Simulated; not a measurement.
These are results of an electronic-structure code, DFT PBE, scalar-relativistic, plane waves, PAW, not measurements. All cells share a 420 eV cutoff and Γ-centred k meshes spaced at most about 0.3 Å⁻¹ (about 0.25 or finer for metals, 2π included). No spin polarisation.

Temperature and zero-point effects are left out.

Two relaxed structures of Te3As2:

A. Space group C2/m (No. 12), monoclinic, a = 15.003 Å, b = 4.070 Å, c = 10.146 Å, β = 95.8°. Te on its first site has 2 As at 2.77 Å and 1 As at 2.99 Å; Te on its second site is surrounded by 1 As at 2.66 Å, 2 As at 2.98 Å and 2 As at 3.28 Å; Te on its third site has 3 As at 2.80–2.84 Å; As on its first site has 6 Te at 2.80–2.99 Å; As on its second site is surrounded by 3 Te at 2.66–2.77 Å and 2 Te at 3.28 Å.

B. Space group Pn-3m (No. 224), cubic, a = 6.903 Å. Around Te lie 4 As at 2.99 Å and 4 Te at 3.45 Å; As has 6 Te at 2.99 Å.

Problem. Which is lower in energy, and by how much?

Solution. A is lower, by 0.32 eV/atom. A has space group C2/m (No. 12), 30.8 Å³/atom and a gap of 0.47 eV on its mesh; B has space group Pn-3m (No. 224), 32.9 Å³/atom and no gap. Counting all near atoms (for each partner element, those within 1.25 times its shortest distance or 1.15 times the sum of covalent radii, where it is the nearest in units of that sum or under 1.3; a plus sign parts groups by distance over the sum of covalent radii; a slash parts the counts of unlike sites), A has Te 3/5, As 3+2/6 and B has Te 8, As 6. Origin: A, reached from a cell as deposited in COD, among other starts; B, invented.

No dispersion correction is applied, so the spacing and binding between layers, chains or molecules are poorly described (C2/m), and this can change margins and order among such cells. These runs have no spin–orbit coupling, which can matter for Te. Kohn–Sham gaps at this level usually fall short of measured ones. The missing spin–orbit coupling can work the other way here. Cells relaxed within their symmetry can be saddle points.
